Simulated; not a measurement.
# SnSb (Fm-3m): exact exchange against the cheap answer (a further series)

How far do hybrid functionals move SnSb (Fm-3m) from its cheap description, and at what price?

Program: an electronic-structure code. Level of theory: DFT at several levels, plane waves, PAW. These are calculated values, not measurements.

### 1 The structure to begin with

It takes space group Fm-3m (No. 225, cubic). Conventional cell: a = 6.130 Å, b = 6.130 Å, c = 6.130 Å, α = 90.00°, β = 90.00°, γ = 90.00°. Around Sn (site symmetry m-3m) lie 6 Sb at 3.07 Å. Sb (site symmetry m-3m) has 6 Sn at 3.07 Å in its first shell of neighbours.

As a file:

```
CELL_PARAMETERS angstrom
0.00000 3.06500 3.06500
3.06500 0.00000 3.06500
3.06500 3.06500 0.00000
ATOMIC_POSITIONS crystal
Sn 0.00000 0.00000 0.00000
Sb 0.50000 0.50000 0.50000
```

An earlier run on this cell at PBE gave 1.49 GPa at 28.793 Å³/atom (6×6×6 mesh), a metal on this mesh.

The cell stays fixed from here on.

Levels to run, all on a 6×6×6 mesh: PBE0 form (fraction 0.35); r²SCAN0 form (fraction 0.15); HSE06 form (screening 0.3 Å⁻¹). Hardware: 4 threads of Arm Neoverse V2, shared host.

An earlier series ran PBE on this mesh: volume 28.793 Å³/atom, pressure 1.49 GPa, no gap.

### 2 PBE0 form (fraction 0.35)

File input.yaml:

```yaml
crystal:
  lattice:
    - [0.0, 3.0650000133, 3.0650000133]
    - [3.0650000133, 0.0, 3.0650000133]
    - [3.0650000133, 3.0650000133, 0.0]
  atoms:
    - { symbol: Sn, position: [0.0, 0.0, 0.0] }
    - { symbol: Sb, position: [0.5, 0.5, 0.5] }
basis:
  ecutwfc: 420
  ecutrho_ratio: 4
kpoints:
  mp_grid: { grid: [6, 6, 6] }
hamiltonian:
  xc: { exchange: pbe, correlation: pbe, exx: { coeff: 0.35 } }
scf:
  occupations: { method: gaussian, width: 0.05 }
  n_extra_bands: 9
output:
  forces: true
  stress: true
  eigenvalues: true
  populations: true
  dos: { projected: true, de: 0.02 }
```

The run is started by

```console
dft run input.yaml --threads 4 --pin off --max-ram 8192MiB --backend cpu --events-out ev --progress --plain --runs-dir out
```

What it wrote:

```text
Warning: output.stress: scf.convergence.dr2_threshold = 1e-7 eV (the SCF's general default) is looser than the 2e-10 eV advised for a printed stress (1e-10 eV for each atom of the cell: 2). What an SCF threshold leaves in a stress goes as its square root, and in the free energy as the threshold itself, and one threshold admits the most on a small cell: of the crystals measured, under no hybrid functional and no lock of the moments, on runs that ended without the residual-converged pass, on stresses that held no estimate of that error, the worst erred by over 100 MPa in a component at 1e-7 eV an atom and by under 5 at 1e-10. Set scf.convergence.dr2_threshold to 2e-10 eV or tighter. The threshold is an SCF's pass mark: one that does not reach it within its budget of iterations ends unconverged, or closes short of it on a stop that the run arms, and scf.convergence.dr2_threshold's page says what that costs each kind of run
Warning: output.stress: scf.exx.energy_threshold = 1e-6 eV is looser than the 2e-8 eV advised for a stress under a hybrid functional (1e-8 eV for each atom of the cell: 2). Every SCF of the exchange loop can meet its threshold on dr2 while the loop round them stops early: no threshold on dr2 bounds what that leaves in the stress. Set scf.exx.energy_threshold to 2e-8 eV or tighter. The threshold is the loop's pass mark: a loop that does not reach it within its budget of cycles ends unconverged, and scf.exx.energy_threshold's page has the law
Warning: RAYON_NUM_THREADS=4 ignored (pool sized by the plan → 4); use --threads N
scf.n_extra_bands = 9 over 15 filled bands (N_el = 29.0): the run solves 24 bands
Engine: dft, aarch64-unknown-linux-gnu
Pseudopotentials: kind: paw
Pseudopotential: Sn, paw, valence charge 14, recommended cutoff 420 eV (normal), Sn.paw
Pseudopotential: Sb, paw, valence charge 15, recommended cutoff 420 eV (normal), Sb.paw
Functional definition: unnamed
  parameter a_1 = 0.35
  exchange = (1 - a_1)*pbe_x + a_1*exact_x
  correlation = pbe_c
Crystal: 2 atoms, lattice volume = 57.587 Å³
Basis set: ecut = 420 eV, 1139 PW (Γ), exchange–correlation on 60×60×60 points (8 copies of the dense FFT grid, shifted against one another)
Bands: 24, of which v1, the nominal top of the filled ones, is band 15 counted from 1 (14 counted from 0)
Symmetry: 48 space group operations
Space group: Fm-3m (ITA 225), of the structure as read, at distance tolerance 3.9e-5 Å
k-points: 16 of 216
Non-local potential: Sn, projectors of the file, l = 0: 2, l = 1: 2, l = 2: 2, l = 3: 2
Non-local potential: Sb, projectors of the file, l = 0: 2, l = 1: 2, l = 2: 2, l = 3: 2
PAW form: soft (Blöchl's): semilocal exchange-correlation on the pseudo side does not see the compensation charge
PAW frozen core: Sn, regenerated for the run's functional, and the local potential with it (the file was generated under x = pbe(κ = 0.804, μ = 0.2195149727645171), c = pbe(β = 0.06672455060314922))
PAW frozen core: Sb, regenerated for the run's functional, and the local potential with it (the file was generated under x = pbe(κ = 0.804, μ = 0.2195149727645171), c = pbe(β = 0.06672455060314922))
PAW one-centre angular grid: Sn, 590 points (default); XC on 64 Gauss nodes
PAW one-centre angular grid: Sb, 590 points (default); XC on 64 Gauss nodes
Initial density: superposition of atomic densities (neutral atoms: chi_scale 0, normalization atom), corrected by the library's trained network
Initial wavefunctions: pseudopotential atomic-orbital guess
Functional: x = pbe(κ = 0.804, μ = 0.2195149727645171), c = pbe(β = 0.06672455060314922), warm-up for x = 0.65 pbe(κ = 0.804, μ = 0.2195149727645171) + 0.35 exact, c = pbe(β = 0.06672455060314922)
SCF iter   1: F=—  HF=-12508.685975 eV  |F-HF|=—  |Δ(HF+E_count)|=         —  Δρ=1.28e-3  dr2=1.40e-3  ethr=1.77e-3  ⟨swp⟩=12.4  Hψ=1959  notcnv=0
preconditioner: auto → none  [insulator: Δε(μ)=0.252 eV  Ē_g=21.108 eV  σ=0.050 eV  W_gap=0.55  n_scr=14 (ndim 8)  ℏωp=21.3 eV  f_vac=0.000  D(μ)=2.89/eV (n_scr^D=26)]
SCF iter   2: F=—  HF=-12508.686209 eV  |F-HF|=—  |Δ(HF+E_count)|=   2.34e-4  Δρ=6.30e-4  dr2=3.07e-4  ethr=4.84e-6  ⟨swp⟩=4.1  Hψ=1034  notcnv=0  defer=4
iter 3 solved again at ethr=7.49e-9 eV; its pass at ethr=1.06e-6 eV (dr2=2.17e-6 eV) is discarded
SCF iter   3: F=—  HF=-12508.686181 eV  |F-HF|=—  |Δ(HF+E_count)|=   2.84e-5  Δρ=6.51e-5  dr2=1.95e-6  ethr=7.49e-9  ⟨swp⟩=4.7  Hψ=1693  notcnv=0  defer=1
eigensolver tolerance schedule: the retry pair's looser diagonalisation over-reported the residual by 0.11 of it (diagonalisation noise at 0.11 of the residual, at the tolerance the schedule requests for it); recorded, not acted on — ethr = c·dr2/N_el stays at c = 1.0e-1
SCF iter   4: F=—  HF=-12508.686182 eV  |F-HF|=—  |Δ(HF+E_count)|=   9.87e-7  Δρ=1.66e-5  dr2=4.53e-8  ethr=6.73e-9  ⟨swp⟩=3.1  Hψ=663  notcnv=0  defer=1
SCF iter   5: F=—  HF=-12508.686182 eV  |F-HF|=—  |Δ(HF+E_count)|=   2.28e-7  Δρ=2.61e-6  dr2=1.65e-9  ethr=1.56e-10  ⟨swp⟩=4.1  Hψ=994  notcnv=0  defer=1
SCF iter   6: F=-12508.686182 eV  HF=-12508.686182 eV  |F-HF|=3.37e-10  |Δ(HF+E_count)|=  1.64e-10  Δρ=8.72e-7  dr2=1.32e-10  ethr=5.69e-12  ⟨swp⟩=3.3  Hψ=777  notcnv=0  defer=1
SCF 1 converged in 6 iterations: F = -12508.686182 eV  dr2 = 1.32e-10
Initial density: handed on by an earlier stage of this run
Initial wavefunctions: those handed on with the density
Functional: x = 0.65 pbe(κ = 0.804, μ = 0.2195149727645171) + 0.35 exact, c = pbe(β = 0.06672455060314922)
Frozen-core exchange: fock
iter 1 solved again at ethr=3.69e-5 eV; its pass at ethr=1.00e-1 eV (dr2=1.07e-2 eV) is discarded
SCF iter   1: F=—  HF=-12518.065072 eV  |F-HF|=—  |Δ(HF+E_count)|=         —  Δρ=6.66e-3  dr2=1.59e-2  ethr=3.69e-5  ⟨swp⟩=4.9  Hψ=2229  notcnv=0
preconditioner: auto → none  [insulator: Δε(μ)=0.481 eV  Ē_g=15.087 eV  σ=0.050 eV  W_gap=0.58  n_scr=14 (ndim 8)  ℏωp=14.7 eV  f_vac=0.000  D(μ)=2.45/eV (n_scr^D=14)]
SCF iter   2: F=—  HF=-12518.061176 eV  |F-HF|=—  |Δ(HF+E_count)|=   3.90e-3  Δρ=2.65e-3  dr2=5.01e-3  ethr=3.69e-5  ⟨swp⟩=2.0  Hψ=616  notcnv=0
[... 4 lines left out ...]
SCF 2 converged in 6 iterations: F = -12518.060637 eV  dr2 = 1.31e-8
hybrid outer 1: dexx = +1.576e-2 eV, tail = 8.79e-3 eV
Frozen-core exchange: fock
[... 1 line left out ...]
preconditioner: auto → none  [insulator: Δε(μ)=0.400 eV  Ē_g=15.091 eV  σ=0.050 eV  W_gap=0.58  n_scr=14 (ndim 8)  ℏωp=14.7 eV  f_vac=0.000  D(μ)=2.45/eV (n_scr^D=14)]
[... 3 lines left out ...]
SCF 3 stopped early in 4 iterations: F = -12518.079102 eV  dr2 = 3.38e-5
hybrid outer 2: dexx = +6.526e-4 eV, tail = 1.40e-4 eV, Δε = 2.34e-1 eV (about 3.14e-2 eV left of the loop's levels)
Frozen-core exchange: fock
SCF iter   1: F=—  HF=-12518.078885 eV  |F-HF|=—  |Δ(HF+E_count)|=         —  Δρ=6.20e-5  dr2=1.46e-5  ethr=1.35e-6  ⟨swp⟩=2.9  Hψ=787  notcnv=0
preconditioner: auto → none  [insulator: Δε(μ)=0.397 eV  Ē_g=15.091 eV  σ=0.050 eV  W_gap=0.58  n_scr=14 (ndim 8)  ℏωp=14.7 eV  f_vac=0.000  D(μ)=2.45/eV (n_scr^D=14)]
SCF iter   2: F=—  HF=-12518.078884 eV  |F-HF|=—  |Δ(HF+E_count)|=   1.13e-6  Δρ=3.85e-5  dr2=1.20e-5  ethr=1.13e-8  ⟨swp⟩=3.1  Hψ=739  notcnv=0
SCF iter   3: F=—  HF=-12518.078883 eV  |F-HF|=—  |Δ(HF+E_count)|=   3.04e-8  Δρ=1.22e-5  dr2=1.16e-5  ethr=1.58e-9  ⟨swp⟩=3.4  Hψ=743  notcnv=0
SCF iter   4: F=—  HF=-12518.078883 eV  |F-HF|=—  |Δ(HF+E_count)|=   4.68e-8  Δρ=4.37e-6  dr2=1.15e-5  ethr=3.57e-10  ⟨swp⟩=2.9  Hψ=720  notcnv=0
SCF iter   5: F=—  HF=-12518.079134 eV  |F-HF|=—  |Δ(HF+E_count)|=   2.50e-4  Δρ=2.67e-5  dr2=5.73e-7  ethr=3.25e-11  ⟨swp⟩=5.2  Hψ=1454  notcnv=0
SCF iter   6: F=—  HF=-12518.079134 eV  |F-HF|=—  |Δ(HF+E_count)|=   7.49e-8  Δρ=2.75e-5  dr2=4.41e-7  ethr=3.25e-11  ⟨swp⟩=4.0  Hψ=922  notcnv=0
SCF iter   7: F=—  HF=-12518.079133 eV  |F-HF|=—  |Δ(HF+E_count)|=   5.76e-8  Δρ=6.96e-6  dr2=1.77e-7  ethr=3.25e-11  ⟨swp⟩=4.0  Hψ=886  notcnv=0
SCF iter   8: F=—  HF=-12518.079133 eV  |F-HF|=—  |Δ(HF+E_count)|=   4.71e-9  Δρ=2.19e-7  dr2=1.55e-7  ethr=3.25e-11  ⟨swp⟩=3.4  Hψ=655  notcnv=0
SCF iter   9: F=—  HF=-12518.079134 eV  |F-HF|=—  |Δ(HF+E_count)|=   8.43e-7  Δρ=5.09e-6  dr2=2.09e-8  ethr=1.00e-12  ⟨swp⟩=5.8  Hψ=1176  notcnv=0
SCF iter  10: F=-12518.079134 eV  HF=-12518.079134 eV  |F-HF|=3.27e-11  |Δ(HF+E_count)|=   4.70e-9  Δρ=2.59e-7  dr2=5.99e-9  ethr=1.00e-12  ⟨swp⟩=4.1  Hψ=940  notcnv=0
SCF 4 converged in 10 iterations: F = -12518.079134 eV  dr2 = 5.99e-9
  Residual-converged pass: ⟨swp⟩=1.9  Hψ=432  notcnv=0  max |occ|·‖R‖ = 2.3e-6 eV (tolerance 2.4e-6 eV)  dr2=5.99e-9  dr2_onsite=1.47e-11  max |Δocc| = 3.6e-38
hybrid outer 3: dexx = +9.989e-7 eV, tail = 1.82e-8 eV, Δε = 7.76e-3 eV (about 3.74e-4 eV left of the loop's levels)
hybrid SCF converged: 3 outer / 20 inner (+6 warm-up), last move |dexx| = 9.99e-7 eV, tail = 1.82e-8 eV
Stability not checked: this state was not tested for a lower state beside it, because the functional holds exact exchange (a hybrid, or Hartree-Fock), whose exchange loop this test does not read (fock_operator; see scf.lower_state_search)
Free energy (F): -12518.079134 eV
Frozen-core exchange: fock
Harris-Foulkes:  -12518.079134 eV  (|F-HF|=3.27e-11)
Internal energy: -12518.076069 eV  (E = F + TS)
E sigma→0 (E₀):  -12518.077601 eV
Entropy (-TS):   -0.003066 eV (-1.533 meV/atom)
Fermi energy:    9.633623 eV
--- Per-component energies (eV) ---
  E_band       = -349.866802
  E_kinetic    = 391.710968
  E_local      = -2450.974807  (includes V_loc(G=0)·N_el)
  E_nonlocal   = 328.575414
  E_hartree    = 1261.308514
  E_xc         = -350.479572
  E_vxc        = -130.991704  (∫ρ·V_xc dr)
  E_exx        = -123.996184  (= α·E_x^exact, valence–valence)
  E_paw        = -8769.994294  (= ΣΔE_a)
  E_vpaw       = -762.811370  (= ΣTr[D̂ρ^β])
  E_aug_tail   = -0.000002  (compensation charges beyond the density's cutoff)
  E_ewald      = -2804.659511
  E_core_change = 0.433406  (= ΣΔE_core)
  E_smearing   = -0.003066  (= −TS)
  E_closure    = 0.000000  (closes the sum)
  Σ components = -12518.079134   (vs F -12518.079134, Δ=0.00e0)
--- Forces (eV/Å), atoms counted from 1 ---
  atom   1  Sn    -0.00000000     0.00000000     0.00000000
  atom   2  Sb     0.00000000     0.00000000    -0.00000000
  max |Σ_I F_I| component: 2.56e-29 eV/Å
--- Stress (GPa, compression-positive) ---
       -1.716065       0.000000       0.000000
        0.000000      -1.716065      -0.000000
       -0.000000      -0.000000      -1.716065
  P = ⅓ Tr σ = -1.7161 GPa (-17.161 kbar)
--- Band table (eV; the first three rows and the last of 16) ---
  k-point 0: bands = ["-23.0134", "-23.0134", "-22.9922", "-22.9922", "-22.9922", "-15.3840", "-15.3840", "-15.3619", "-15.3619", "-15.3619", "-4.3901", "7.4034", "8.4453", "8.4453", "8.4453", "15.8992", "15.8992", "15.8992", "16.4490", "16.4490", "16.4490", "18.2334", "19.2238", "19.2238"]
  k-point 1: bands = ["-23.0127", "-23.0127", "-22.9917", "-22.9914", "-22.9914", "-15.3877", "-15.3877", "-15.3617", "-15.3601", "-15.3601", "-4.0252", "4.6605", "8.5570", "8.5570", "10.7876", "14.3485", "14.3485", "14.7696", "16.4345", "17.1371", "17.1371", "20.4607", "21.2466", "21.2466"]
  k-point 2: bands = ["-23.0117", "-23.0117", "-22.9907", "-22.9895", "-22.9895", "-15.3955", "-15.3955", "-15.3615", "-15.3560", "-15.3560", "-2.9643", "1.7169", "8.8594", "8.8594", "11.6069", "12.3395", "12.3395", "13.2879", "18.1882", "19.0087", "19.0087", "24.0701", "24.6157", "24.6157"]
  k-point 15: bands = ["-23.0140", "-23.0102", "-22.9920", "-22.9880", "-22.9862", "-15.4104", "-15.3863", "-15.3630", "-15.3530", "-15.3476", "-1.0115", "1.6110", "3.6433", "4.9066", "8.9534", "14.5996", "15.0408", "18.7606", "18.9763", "20.3703", "23.5210", "23.5318", "24.6192", "24.6243"]
--- Löwdin populations: 2 sites ---
  site symbol       q [e]
     0     Sn     13.9356
     1     Sb     14.9989
  spilling = 0.002260 (of n_electrons = 29.000000)
```

Run time: 17 s. Hardware: 4 threads of Arm Neoverse V2, shared host; peak memory 1.8 GiB.

This gives: volume 28.793 Å³/atom, pressure -1.72 GPa, a metal on this mesh.

The density of states, summed over windows 1 eV wide (Fermi level at zero):

| from | to | total | Sb 5p | Sn 5p | Sn 5s | Sb 5s |
| --- | --- | --- | --- | --- | --- | --- |
| -7 | -6 | 0.26 | 0.07 | 0.02 | 0.10 | 0.06 |
| -6 | -5 | 0.46 | 0.20 | 0.16 | 0.06 | 0.04 |
| -5 | -4 | 0.67 | 0.34 | 0.27 | 0.04 | 0.03 |
| -4 | -3 | 1.08 | 0.59 | 0.42 | 0.04 | 0.02 |
| -3 | -2 | 1.04 | 0.60 | 0.36 | 0.04 | 0.03 |
| -2 | -1 | 1.02 | 0.63 | 0.30 | 0.04 | 0.03 |
| -1 | 0 | 0.78 | 0.42 | 0.22 | 0.09 | 0.03 |
| 0 | 1 | 0.73 | 0.30 | 0.23 | 0.13 | 0.04 |
| 1 | 2 | 0.36 | 0.13 | 0.13 | 0.06 | 0.03 |
| 2 | 3 | 0.26 | 0.05 | 0.18 | 0.01 | 0.01 |
| 3 | 4 | 1.16 | 0.26 | 0.68 | 0.04 | 0.08 |
| 4 | 5 | 1.40 | 0.29 | 0.52 | 0.05 | 0.09 |
| 5 | 6 | 0.86 | 0.21 | 0.28 | 0.04 | 0.03 |

Below -7 eV the file holds 1.6 more states, down to its end at -10 eV.

[end of part 1 of 2]
